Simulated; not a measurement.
Input and command of a calculation (plane waves; scalar-relativistic PAW potentials unless the input names others):

```yaml
crystal:
  lattice:
    - [3.0806203107, 1.0e-10, -1.79702e-05]
    - [-1.5403101553, 2.6678954484, 1.79701e-05]
    - [1.5402942439, -0.8892892963, 2.6318494877]
  atoms:
    - { symbol: B, position: [-0.0015565576, 0.0015565576, 0.0046703762] }
    - { symbol: P, position: [0.7515565576, 0.2484434424, 0.7453296238] }
basis:
  ecutwfc: "400 K"
kpoints:
  mp_grid: { grid: [9, 9, 10] }
hamiltonian:
  xc: pbesol
scf:
  occupations: { method: gaussian, width: 0.02 }
  max_iter: 60
output:
  forces: true
  eigenvalues: true
  stress: true
```

```bash
dft run input.yaml --threads 2 --pin off --max-ram 6144MiB --backend cpu --events-out ev --progress --plain --runs-dir out
```

What will the program do with this input?

The program refuses it, because of a cutoff in the wrong unit (basis.ecutwfc: 420 → "400 K"). With the sound run's settings it is accepted.

Abridged log:
```
Error: inconsistent input (basis.ecutwfc, kpoints): the smallest per-k basis holds n_pw = 0 plane waves (k-point 1, counted from 0 among those solved) but the deck needs at least 5 band(s) per channel, and no run solves more bands than the smallest per-k basis has plane waves; raise basis.ecutwfc until the smallest per-k basis, which caps the automatic band count, holds at least 5 plane waves
```